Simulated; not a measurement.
Energy ranking of RbNiF₃ structures

The calculation used DFT PBE, scalar-relativistic, plane waves, PAW. All cells share a 420 eV cutoff and Γ-centred k meshes spaced at most 0.3 Å⁻¹ (0.19 for metals, 2π included).

Temperature and zero-point effects are left out. Only the structures computed here compete, so a lower one can exist. Compounds of this kind are mostly antiferromagnets with correlated d electrons. The runs began with parallel moments and used no Hubbard U, so such a phase can lie too high, and one that is known to be stable (NiO, say) can come out unstable. Magnetic atoms first started from parallel or listed moments, and other orders weren't tried. The functional can misorder magnetic and non-magnetic phases.

| # | started from | space group | atoms | V (Å³/atom) | ΔE (meV/atom) | gap on mesh (eV) | net m per atom / largest site m (μB) |
| --- | --- | --- | --- | --- | --- | --- | --- |
| 1 | hexagonal perovskite (2H) type | P6_3/mmc (No. 194) | 10 | 16.9 | 0 | 1.55 | 0.40 / 1.63 |
| 2 | cubic perovskite type | Pm-3m (No. 221) | 5 | 14.2 | 21 | 0.83 | 0.40 / 1.70 |

The lowest structure: Space group P6_3/mmc (No. 194), hexagonal, a = 6.080 Å, c = 5.265 Å. Rb has 6 F at 3.05 Å and 6 F at 3.28 Å (next Ni at 3.75 Å); around Ni lie 6 F at 2.03 Å and 2 Ni at 2.63 Å; around F lie 2 Ni at 2.03 Å. Its energy against the elements is -2.153 eV/atom. The zero of energy is the lowest elemental structures computed at the same level (F₂ as a molecule); no fitted shifts are applied.

```xyz
10
Lattice="6.0800 0.0000 0.0000 -3.0400 5.2654 0.0000 0.0000 0.0000 5.2650" Properties=species:S:1:pos:R:3 pbc="T T T"
Rb    0.0000    3.5103    3.9487
Rb    3.0400    1.7551    1.3162
Ni    0.0000    0.0000    2.6325
Ni    0.0000    0.0000    0.0000
F     0.0000    1.5508    1.3162
F     4.7369    0.7754    3.9487
F     3.0400    3.7146    3.9487
F    -1.6969    4.4900    1.3162
F     1.6969    4.4900    1.3162
F     1.3431    0.7754    3.9487
```

The second: Space group Pm-3m (No. 221), cubic, a = 4.144 Å. Around Rb lie 12 F at 2.93 Å; around Ni lie 6 F at 2.07 Å; F is coordinated by 2 Ni at 2.07 Å.

Task: At what pressure would number 2, the only denser structure, take over if both were incompressible?

Result: ΔE/ΔV is 21 meV/atom over 16.86 − 14.23 Å³/atom, about 1.3 GPa. This crude estimate ignores compression.

Time and hardware: 8 of the runs behind this needed 3.8 s to 3.4 min of wall time each (median 27 s), on 1 to 2 threads of Arm Neoverse N1 or Arm Neoverse V2 (where recorded). Among them: PBE relaxation (2 atoms), 25 s on one thread; PBE cell relaxation (4 runs), 30 s to 3.4 min each on 1 to 2 threads. Launch command of the longest: `dft run input.yaml --threads 1 --pin off --max-ram 2560MiB --backend cpu --events-out ev --progress --plain --runs-dir out`. Each time covers all that its run computed. Some hosts were shared, so the times are rough. The program was a development build.
